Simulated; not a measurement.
Level of theory: DFT PBE, scalar-relativistic, plane waves, PAW. Settings: cutoff 420 eV, Γ-centred meshes spaced at most about 0.3 Å⁻¹, and about 0.25 Å⁻¹ or finer for metals (2π included), Gaussian smearing. Collinear spin in cells that started with moments and kept them past the coarse steps, no spin elsewhere.

All energies are static (0 K, no zero-point motion).

Two forms of Al₂Ru were relaxed alike.

A. (no spin)

```yaml
crystal:
  lattice:
    - [2.53553, 0.00000, 0.00000]
    - [0.00000, 4.75146, 0.00000]
    - [0.00000, 0.00000, 5.28948]
  atoms:
    - { symbol: Al, position: [0.00000, 0.50000, 0.50000] }
    - { symbol: Al, position: [0.00000, 0.50000, 0.00000] }
    - { symbol: Ru, position: [0.00000, 0.00000, 0.00000] }
```

B. (site moments Ru 1.5 μB)

```yaml
crystal:
  lattice:
    - [4.37763, 0.00000, 0.00000]
    - [-2.18882, 3.79114, 0.00000]
    - [0.00000, 0.00000, 9.51961]
  atoms:
    - { symbol: Al, position: [0.00000, 0.00000, 0.74985] }
    - { symbol: Al, position: [0.00000, 0.00000, 0.25015] }
    - { symbol: Al, position: [0.33333, 0.66667, 0.00000] }
    - { symbol: Al, position: [0.66667, 0.33333, 0.00000] }
    - { symbol: Ru, position: [0.00000, 0.00000, 0.50000] }
    - { symbol: Ru, position: [0.00000, 0.00000, 0.00000] }
```

Question: Which is lower in energy, and by how much?

Answer: B is lower, by 228 meV/atom. A has space group Pmmm (No. 47), 21.2 Å³/atom and no gap on its mesh; B has space group P6/mmm (No. 191), 26.3 Å³/atom and no gap. Counting all near atoms (those within 1.25 times the shortest distance at each site; a slash parts the counts of unlike sites), A has Al 4/6, Ru 4 and B has Al 2/6, Ru 2/8. Their magnetic states differ too, which can make part of the margin. The lower one is the more open, so pressure narrows the difference. Even the lower one lies +0.68 eV/atom against the reference forms of the elements (uncorrected), so neither is stable at this level. In A, around Al on its first site lie 4 Al at 2.54–2.64 Å; Al on its second site is surrounded by 2 Ru at 2.38 Å and 4 Al at 2.54–2.64 Å; Ru is surrounded by 2 Al at 2.38 Å and 2 Ru at 2.54 Å. In B, Al on a site of symmetry 6mm is surrounded by 2 Ru at 2.38 Å; around Al on a site of symmetry -6m2 lie 3 Ru at 2.53 Å and 3 Al at 2.53 Å; Ru on its first site has 2 Al at 2.38 Å; 1 more site not described. Both come from invented guesses. A third cell relaxed alike, in Fddd (a Materials Project cell), lies 1.38 eV/atom below the lower of the two.

The magnetic state reached may not be the lowest. Cells relaxed within their symmetry can be saddle points. Some candidate types were left out of the draw beforehand, so a known form may be missing.

B's advantage over A probably comes from its greater share of Al–Ru contacts. In A, one Al site has only Al as near neighbours and Ru spends two of its few contacts on other Ru atoms, whereas half the Ru in B is surrounded by eight Al. Such contacts allow Ru d states to mix with Al s and p states, the main source of cohesion in aluminides of the late transition metals.

Neither framework exploits this well. Both keep sparsely coordinated sites while squeezing Al–Al contacts well below their length in fcc Al, which helps explain why they lie above the elements. The moment on Ru in B suggests narrow, weakly hybridised d states and shouldn't be read as a property of ordinary Al₂Ru.

The Fddd cell lies far enough below B to be bound against the elements, in keeping with the known TiSi₂-type structure. The A–B ordering therefore ranks two unfavourable packings, and binding against the elements doesn't settle whether the Fddd form resists decomposition into neighbouring Al–Ru compounds.

Run times: 3 of the runs behind this (PBE cell relaxation; inputs of 3 to 6 atoms) took 53 s to 2.7 min of wall time each, on one thread of Intel Xeon Platinum 8259CL (Skylake/Cascade Lake). Launch command: `dft run input.yaml --threads 1 --pin off --max-ram 2560MiB --backend cpu --events-out ev --progress --plain --runs-dir out`. The hosts were shared with other jobs. The program was a development build.
